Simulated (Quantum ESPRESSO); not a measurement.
# PrS (Fm-3m) in Quantum ESPRESSO: runs at scaled volumes

Single points of PrS at other volumes, in PBE.

Everything below comes from runs of Quantum ESPRESSO 7.5. Logs are shortened: lines on timing, memory, paths and dates and some standing lists are left out, and cuts for length are marked.

### 1 The crystal as given

Symmetry: Fm-3m, No. 225, cubic system. The conventional cell has a = 5.733 Å, b = 5.733 Å, c = 5.733 Å, α = 90.00°, β = 90.00°, γ = 90.00°. Around Pr (site symmetry m-3m) lie 6 S at 2.87 Å. S (site symmetry m-3m) is surrounded by 6 Pr at 2.87 Å.

### 2 Single point, PBE, collinear spin, ferromagnetic start, 22.14 Å³/atom

pw.in

```
&CONTROL
  calculation = 'scf'
  prefix = 'pwscf'
  outdir = './tmp'
  pseudo_dir = './pseudo'
  tprnfor = .true.
  tstress = .true.
  disk_io = 'nowf'
/
&SYSTEM
  ibrav = 0
  nat = 2
  ntyp = 2
  ecutwfc = 55
  ecutrho = 440
  nbnd = 19
  occupations = 'smearing'
  smearing = 'fd'
  degauss = 0.00367493
  nspin = 2
  starting_magnetization(1) = 0.1538
  starting_magnetization(2) = 0
/
&ELECTRONS
  conv_thr = 4d-10
  electron_maxstep = 120
  mixing_beta = 0.3
/
ATOMIC_SPECIES
Pr   140.9077 Pr.paw.z_13.atompaw.wentzcovitch.v1.2.upf
S     32.0600 s_pbe_v1.4.uspp.F.UPF
CELL_PARAMETERS angstrom
   0.0000000000    2.8080815392    2.8080815392
   2.8080815392    0.0000000000    2.8080815392
   2.8080815392    2.8080815392    0.0000000000
ATOMIC_POSITIONS crystal
Pr     0.0000000000    0.0000000000    0.0000000000
S      0.5000000000    0.5000000000    0.5000000000
K_POINTS automatic
8 8 8 0 0 0
```

Potentials or basis: SSSP 1.3 efficiency PBE.

Command:

```bash
OMP_NUM_THREADS=1 pw.x -in pw.in > pw.out
```

pw.out:

```text
This program is part of the open-source Quantum ESPRESSO suite
     for quantum simulation of materials; please cite
         "P. Giannozzi et al., J. Phys.:Condens. Matter 21 395502 (2009);
         "P. Giannozzi et al., J. Phys.:Condens. Matter 29 465901 (2017);
         "P. Giannozzi et al., J. Chem. Phys. 152 154105 (2020);
     in publications or presentations arising from this work. More details at

     file Pr.paw.z_13.atompaw.wentzcovitch.v1.2.upf: wavefunction(s)  6S 0P 5D 0D 0F renormalized
     Message from routine setup:
     using ibrav=0 with symmetry is DISCOURAGED, use correct ibrav instead

     G-vector sticks info
     --------------------
     sticks:   dense  smooth     PW     G-vecs:    dense   smooth      PW
     Sum        1711     847    253                46367    16457    2733

     Using Slab Decomposition

     bravais-lattice index     =            0
     lattice parameter (alat)  =       7.5045  a.u.
     unit-cell volume          =     298.8517 (a.u.)^3
     number of atoms/cell      =            2
     number of atomic types    =            2
     number of electrons       =        19.00
     number of Kohn-Sham states=           19
     kinetic-energy cutoff     =      55.0000  Ry
     charge density cutoff     =     440.0000  Ry
     scf convergence threshold =      4.0E-10
     mixing beta               =       0.3000
     number of iterations used =            8  plain     mixing
     Exchange-correlation=  SLA  PW   PBX  PBC
                           (   1   4   3   4   0   0   0)

     celldm(1)=   7.504531  celldm(2)=   0.000000  celldm(3)=   0.000000
     celldm(4)=   0.000000  celldm(5)=   0.000000  celldm(6)=   0.000000

     crystal axes: (cart. coord. in units of alat)
               a(1) = (   0.000000   0.707107   0.707107 )
               a(2) = (   0.707107   0.000000   0.707107 )
               a(3) = (   0.707107   0.707107   0.000000 )

     reciprocal axes: (cart. coord. in units 2 pi/alat)
               b(1) = ( -0.707107  0.707107  0.707107 )
               b(2) = (  0.707107 -0.707107  0.707107 )
               b(3) = (  0.707107  0.707107 -0.707107 )

     PseudoPot. # 1 for Pr read from file:
     Pr.paw.z_13.atompaw.wentzcovitch.v1.2.upf
     Pseudo is Projector augmented-wave + core cor, Zval = 13.0
     Generated using ATOMPAW code
     Shape of augmentation charge: BESSEL
     Using radial grid of 1103 points,  8 beta functions with:
                l(1) =   0
                l(2) =   0
                l(3) =   1
                l(4) =   1
                l(5) =   2
                l(6) =   2
                l(7) =   3
                l(8) =   3
     Q(r) pseudized with 0 coefficients

     PseudoPot. # 2 for S  read from file:
     s_pbe_v1.4.uspp.F.UPF
     Pseudo is Ultrasoft + core correction, Zval =  6.0
     Generated by new atomic code, or converted to UPF format
     Using radial grid of  907 points,  6 beta functions with:
                l(1) =   0
                l(2) =   0
                l(3) =   1
                l(4) =   1
                l(5) =   2
                l(6) =   2
     Q(r) pseudized with  8 coefficients,  rinner =    1.300   1.300   1.300
                                                       1.300   1.300

     atomic species   valence    mass     pseudopotential
     Pr               13.00   140.90770     Pr( 1.00)
     S                 6.00    32.06000     S ( 1.00)

     Starting magnetic structure
     atomic species   magnetization
     Pr              0.154
     S               0.000

     48 Sym. Ops., with inversion, found

   Cartesian axes

     site n.     atom                  positions (alat units)
         1        Pr     tau(   1) = (   0.0000000   0.0000000   0.0000000  )
         2        S      tau(   2) = (   0.7071068   0.7071068   0.7071068  )

     number of k points=    29  Fermi-Dirac smearing, width (Ry)=  0.0037
                       cart. coord. in units 2pi/alat
        k(    1) = (   0.0000000   0.0000000   0.0000000), wk =   0.0019531
        k(    2) = (   0.0883883   0.0883883  -0.0883883), wk =   0.0156250
        k(    3) = (   0.1767767   0.1767767  -0.1767767), wk =   0.0156250
        k(    4) = (   0.2651650   0.2651650  -0.2651650), wk =   0.0156250
        k(    5) = (  -0.3535534  -0.3535534   0.3535534), wk =   0.0078125
        k(    6) = (   0.1767767   0.0000000   0.0000000), wk =   0.0117188
[... 21 lines left out ...]
        k(   28) = (  -0.7071068   0.1767767  -0.0000000), wk =   0.0234375
        k(   29) = (  -0.7071068   0.3535534   0.0000000), wk =   0.0117188

     Dense  grid:    46367 G-vectors     FFT dimensions: (  54,  54,  54)

     Smooth grid:    16457 G-vectors     FFT dimensions: (  36,  36,  36)

     Generating pointlists ...
     new r_m :   0.2917 (alat units)  2.1889 (a.u.) for type    1
     new r_m :   0.2917 (alat units)  2.1889 (a.u.) for type    2

     Initial potential from superposition of free atoms

     starting charge      18.9925, renormalised to      19.0000
     Starting wfcs are   36 randomized atomic wfcs

     Self-consistent Calculation

     iteration #  1     ecut=    55.00 Ry     beta= 0.30
     Davidson diagonalization with overlap
     ethr =  1.00E-02,  avg # of iterations =  2.2

     Threshold (ethr) on eigenvalues was too large:
     Diagonalizing with lowered threshold

     Davidson diagonalization with overlap
     ethr =  3.93E-04,  avg # of iterations =  4.3

     total energy              =    -532.72222121 Ry
     estimated scf accuracy    <       0.06218032 Ry

     total magnetization       =     2.21 Bohr mag/cell
     absolute magnetization    =     2.28 Bohr mag/cell

     iteration #  2     ecut=    55.00 Ry     beta= 0.30
     Davidson diagonalization with overlap
     ethr =  3.27E-04,  avg # of iterations =  1.9
[... 31 lines left out ...]
     total energy              =    -532.74654458 Ry
     estimated scf accuracy    <       0.00028472 Ry

     total magnetization       =     2.37 Bohr mag/cell
     absolute magnetization    =     2.45 Bohr mag/cell

     iteration #  6     ecut=    55.00 Ry     beta= 0.30
     Davidson diagonalization with overlap
     c_bands:  1 eigenvalues not converged
     c_bands:  1 eigenvalues not converged
     c_bands:  2 eigenvalues not converged
     c_bands:  2 eigenvalues not converged
     ethr =  1.50E-06,  avg # of iterations =  9.2

     total energy              =    -532.74760193 Ry
     estimated scf accuracy    <       0.00021455 Ry

     total magnetization       =     2.40 Bohr mag/cell
     absolute magnetization    =     2.48 Bohr mag/cell

     iteration #  7     ecut=    55.00 Ry     beta= 0.30
     Davidson diagonalization with overlap
     ethr =  1.13E-06,  avg # of iterations =  3.0
[... 84 lines left out ...]
     total magnetization       =     2.37 Bohr mag/cell
     absolute magnetization    =     2.44 Bohr mag/cell

     iteration # 16     ecut=    55.00 Ry     beta= 0.30
     Davidson diagonalization with overlap
     ethr =  9.65E-12,  avg # of iterations =  4.8

     Magnetic moment per site  (integrated on atomic sphere of radius R)
     atom   1 (R=0.292)  charge=  9.9167  magn=  2.1034
     atom   2 (R=0.292)  charge=  5.2865  magn= -0.0267

     End of self-consistent calculation

 ------ SPIN UP ------------

          k = 0.0000 0.0000 0.0000 (  2085 PWs)   bands (ev):

   -22.9808  -4.7905  -4.7905  -4.7905  -0.9778   9.9410   9.9410   9.9410
    13.1886  13.1886  13.1886  13.3489  13.3489  13.3489  13.4717  14.3089
    14.3089  14.3089  14.4235

          k = 0.0884 0.0884-0.0884 (  2055 PWs)   bands (ev):

   -22.9694  -5.0191  -4.8000  -4.8000  -0.6852   9.3731   9.6071   9.6071
    13.0229  13.0229  13.0285  13.1902  13.6373  13.6373  13.7282  14.0452
    14.0452  14.4677  15.5259
[... 103 lines left out ...]
          k = 0.0000-0.5303 0.5303 (  2065 PWs)   bands (ev):

   -22.8804  -5.4338  -5.4160  -5.0043  -0.2190   8.5638   9.0923   9.3029
    12.3236  12.9254  13.1770  13.2821  13.4259  13.6431  13.9005  14.1653
    16.9787  17.2788  17.8621

          k =-0.7071 0.0000 0.0000 (  2044 PWs)   bands (ev):

   -22.8789  -5.5400  -5.0867  -5.0867  -0.7541   9.4033   9.8542   9.8542
    11.0976  12.9538  13.1818  13.1818  13.5014  13.9052  13.9407  13.9407
    15.8904  17.8224  18.1305

          k = 0.3536 0.1768 0.0000 (  2054 PWs)   bands (ev):

   -22.9217  -5.5268  -4.9978  -4.8691  -0.0018   7.9032   8.9224   9.5040
    12.4571  12.9573  13.0547  13.1483  13.5600  13.6786  13.8542  14.2147
    15.7840  16.0672  16.6151
[... 25 lines left out ...]
          k = 0.0000-0.3536 0.5303 (  2064 PWs)   bands (ev):

   -22.8853  -5.5892  -5.2659  -4.9998   0.0490   8.0059   8.8124   9.2823
    12.8148  12.8221  13.1765  13.2855  13.4314  13.5919  13.8930  15.1755
    15.3219  17.2154  17.4233

          k =-0.7071 0.1768-0.0000 (  2064 PWs)   bands (ev):

   -22.8785  -5.4766  -5.1796  -5.1563  -0.4712   9.0177   9.3497   9.5226
    11.8951  12.9333  13.1883  13.2081  13.4675  13.7001  13.9039  14.0876
    16.7281  17.0028  18.1473

          k =-0.7071 0.3536 0.0000 (  2048 PWs)   bands (ev):

   -22.8782  -5.3196  -5.3196  -5.2656  -0.1763   8.2945   9.3139   9.3139
    12.7686  12.7686  13.1968  13.3432  13.3432  13.5975  13.9027  15.0460
    15.0460  17.4896  17.5413

 ------ SPIN DOWN ----------

          k = 0.0000 0.0000 0.0000 (  2085 PWs)   bands (ev):

   -21.9741  -4.0040  -4.0040  -4.0040  -0.9450  10.0440  10.0440  10.0440
    13.8272  13.8272  13.8272  14.2819  14.7739  15.2580  15.2580  15.2580
    15.2891  15.2891  15.2891

          k = 0.0884 0.0884-0.0884 (  2055 PWs)   bands (ev):

   -21.9617  -4.2811  -4.0132  -4.0132  -0.6102   9.4995   9.7050   9.7050
    13.6247  14.0276  14.0276  14.5461  14.7254  14.7254  15.2601  15.3380
    15.3380  15.3444  16.0231
[... 103 lines left out ...]
          k = 0.0000-0.5303 0.5303 (  2065 PWs)   bands (ev):

   -21.8646  -4.7371  -4.6703  -4.2291  -0.1611   8.7421   9.2036   9.4935
    13.0073  14.3998  14.6456  14.7366  14.7734  14.8718  15.2199  15.4796
    17.4840  17.9184  18.2630

          k =-0.7071 0.0000 0.0000 (  2044 PWs)   bands (ev):

   -21.8630  -4.8018  -4.3198  -4.3198  -0.7678   9.5922  10.0046  10.0046
    11.5482  14.5225  14.7668  14.7668  14.7729  14.9513  15.3849  15.3849
    16.2167  18.2499  18.7443

          k = 0.3536 0.1768 0.0000 (  2054 PWs)   bands (ev):

   -21.9096  -4.8536  -4.2253  -4.0838   0.1086   8.0471   9.0234   9.6596
    13.0442  14.5179  14.5734  14.6334  14.7433  14.8790  15.2322  15.4404
    16.2794  16.6801  17.1855
[... 25 lines left out ...]
          k = 0.0000-0.3536 0.5303 (  2064 PWs)   bands (ev):

   -21.8700  -4.9131  -4.5109  -4.2278   0.1371   8.1586   8.9390   9.4708
    13.9283  14.1367  14.6267  14.7648  14.7824  14.7966  15.2060  15.9912
    16.0740  17.6395  18.0154

          k =-0.7071 0.1768-0.0000 (  2064 PWs)   bands (ev):

   -21.8626  -4.7346  -4.4483  -4.3940  -0.4412   9.1459   9.5403   9.7071
    12.4169  14.4545  14.6697  14.7713  14.7740  14.9109  15.2352  15.4493
    17.1070  17.5659  18.5407

          k =-0.7071 0.3536 0.0000 (  2048 PWs)   bands (ev):

   -21.8622  -4.5679  -4.5679  -4.5628  -0.1077   8.4075   9.5065   9.5065
    13.8763  13.8763  14.6291  14.7697  14.8170  14.8170  15.1913  15.9239
    15.9239  17.8764  17.9403

     the Fermi energy is    13.1313 ev

!    total energy              =    -532.74863847 Ry
     estimated scf accuracy    <          3.6E-10 Ry
     smearing contrib. (-TS)   =      -0.00460896 Ry
     internal energy E=F+TS    =    -532.74402951 Ry

     The total energy is F=E-TS. E is the sum of the following terms:
     one-electron contribution =      -5.06019175 Ry
     hartree contribution      =      17.24150627 Ry
     xc contribution           =     -20.83011357 Ry
     ewald contribution        =    -104.57872421 Ry
     one-center paw contrib.   =    -419.51650625 Ry

     total magnetization       =     2.37 Bohr mag/cell
     absolute magnetization    =     2.44 Bohr mag/cell

     convergence has been achieved in  16 iterations

     Forces acting on atoms (cartesian axes, Ry/au):

     atom    1 type  1   force =     0.00000000    0.00000000   -0.00000000
     atom    2 type  2   force =     0.00000000    0.00000000   -0.00000000

     Total force =     0.000000     Total SCF correction =     0.000000

     Computing stress (Cartesian axis) and pressure

          total   stress  (Ry/bohr**3)                   (kbar)     P=       63.66
   0.00043276  -0.00000000  -0.00000000           63.66       -0.00       -0.00
  -0.00000000   0.00043276  -0.00000000           -0.00       63.66       -0.00
  -0.00000000  -0.00000000   0.00043276           -0.00       -0.00       63.66

=------------------------------------------------------------------------------=
   JOB DONE.
=------------------------------------------------------------------------------=
```

It took 1.7 min on 1 thread of Intel Xeon Platinum 8488C (Sapphire Rapids), shared host; peak memory 0.52 GiB.

What came out:

| Quantity | Value |
| --- | --- |
| Free energy | -7248.4145 eV |
| Pressure | 6.4 GPa |
| Band gap on the k mesh | none (metal or under the smearing width) |
| Net moment | 2.37 μB per cell |
| Absolute moment | 2.44 μB per cell |
| Site moments | Pr +2.10; S -0.03 μB |
| Valence electrons inside the program's atomic spheres | Pr 9.92; S 5.29 |

Caveat: the magnetic or orbital state may not be the lowest; spin-orbit coupling is left out, which moves the levels of the heavy elements; without U or exact exchange the f levels are misplaced, which can close gaps and shift moments and volumes.

### 3 Single point, PBE, collinear spin, ferromagnetic start, 22.61 Å³/atom

Changes to pw.in since step 2:

```diff
@@ -32,5 +32,5 @@
 CELL_PARAMETERS angstrom
-   0.0000000000    2.8080815392    2.8080815392
-   2.8080815392    0.0000000000    2.8080815392
-   2.8080815392    2.8080815392    0.0000000000
+   0.0000000000    2.8278574129    2.8278574129
+   2.8278574129    0.0000000000    2.8278574129
+   2.8278574129    2.8278574129    0.0000000000
 ATOMIC_POSITIONS crystal
```

Potentials or basis: SSSP 1.3 efficiency PBE.

Command:

```bash
OMP_NUM_THREADS=1 pw.x -in pw.in > pw.out
```

It took 1.9 min on 1 thread of Intel Xeon Platinum 8488C (Sapphire Rapids), shared host; peak memory 0.53 GiB.

Results (log left out):

* Free energy: -7248.4467 eV
* Pressure: 4.6 GPa
* Band gap on the k mesh: none (metal or under the smearing width)
* Net moment: 2.41 μB per cell
* Absolute moment: 2.48 μB per cell
* Site moments: Pr +2.14; S -0.03 μB
* Valence electrons inside the program's atomic spheres: Pr 9.96; S 5.32

Caveat: the magnetic or orbital state may not be the lowest; spin-orbit coupling is left out, which moves the levels of the heavy elements; without U or exact exchange the f levels are misplaced, which can close gaps and shift moments and volumes.

### 4 Single point, PBE, collinear spin, ferromagnetic start, 23.08 Å³/atom

Changes to pw.in since step 3:

```diff
@@ -32,5 +32,5 @@
 CELL_PARAMETERS angstrom
-   0.0000000000    2.8278574129    2.8278574129
-   2.8278574129    0.0000000000    2.8278574129
-   2.8278574129    2.8278574129    0.0000000000
+   0.0000000000    2.8473604941    2.8473604941
+   2.8473604941    0.0000000000    2.8473604941
+   2.8473604941    2.8473604941    0.0000000000
 ATOMIC_POSITIONS crystal
```

Command:

```bash
OMP_NUM_THREADS=1 pw.x -in pw.in > pw.out
```

Wall time 2 min (1 thread of Intel Xeon Platinum 8488C (Sapphire Rapids), shared host); peak memory 0.55 GiB.

The run converged. Its results:

```
Free energy                                           : -7248.4690 eV
Pressure                                              : 3.0 GPa
Band gap on the k mesh                                : none (metal or under the smearing width)
Net moment                                            : 2.45 μB per cell
Absolute moment                                       : 2.52 μB per cell
Site moments                                          : Pr +2.17; S -0.03 μB
Valence electrons inside the program's atomic spheres : Pr 9.99; S 5.34
```

Caveat: the magnetic or orbital state may not be the lowest; spin-orbit coupling is left out, which moves the levels of the heavy elements; without U or exact exchange the f levels are misplaced, which can close gaps and shift moments and volumes.
